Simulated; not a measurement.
A calculation with the unnamed code. Plane-wave DFT: an element X is put into a periodic supercell of the crystal below and the atoms relax. X is one of the candidates, and is told by the neutral defect's formation energy over the elements (uncorrected), its moments where the run had spin, and its relaxed neighbours, eight at most.

```
cell
1.0
     6.1387   -1.5237    0.0036
     6.1387    1.5237    0.0036
    -1.3804    0.0000    5.6442
Ga O
4 6
Direct
  0.3413 0.3413 0.6854
  0.6587 0.6587 0.3146
  0.9095 0.9095 0.2046
  0.0905 0.0905 0.7954
  0.5038 0.5038 0.7441
  0.4962 0.4962 0.2559
  0.8268 0.8268 0.4372
  0.1732 0.1732 0.5628
  0.1653 0.1653 0.1096
  0.8347 0.8347 0.8904
```

host atoms in supercell: 40
functional: PBEsol
wave cutoff: 420 eV
k mesh: 2, 2, 2
k shift: 0.5, 0.5, 0.5 mesh steps
gaussian smearing: 0.02 eV
start displacement: 0 angstrom
electrons started on: no chosen atoms
candidate elements: Ca, Sc, Sr, La, Gd, Lu
found formation energy: -3.487 eV
found largest move from host sites: 0.241 angstrom

```csv
supercell vector,supercell times a (host cell vectors),supercell times b (host cell vectors),supercell times c (host cell vectors)
A,0,-1,-1
B,-2,1,0
C,-2,2,-1
```

```csv
change element,change kind,change place a (host cell vectors),change place b (host cell vectors),change place c (host cell vectors)
X,on Ga,-2.6587,1.3413,-1.3146
```

```json
{"found neighbour element": "O", "found neighbour distance (angstrom)": "2.099"}
{"found neighbour element": "O", "found neighbour distance (angstrom)": "2.114"}
{"found neighbour element": "O", "found neighbour distance (angstrom)": "2.118"}
{"found neighbour element": "O", "found neighbour distance (angstrom)": "2.219"}
{"found neighbour element": "O", "found neighbour distance (angstrom)": "2.248"}
{"found neighbour element": "O", "found neighbour distance (angstrom)": "2.25"}
```

**Question.** Which element is X?

**Answer.** Lu.

Caveats: the supercell is small.

Run times: 4 timed runs behind this (inputs of 10 to 40 atoms) needed 5.8 to 79 s of wall time each, on 8 threads of Arm Neoverse V2. Among them: PBEsol single point (40 atoms), 5.8 s; PBEsol cell relaxation (10 atoms), 15 s; PBEsol relaxation (40 atoms), 79 s. Launch command: `dft run input.yaml --threads 8 --pin off --max-ram 16384MiB --backend cpu --events-out ev --progress --plain --runs-dir out`. This isn't a like-for-like benchmark. The machines were shared, and the program was a development build.
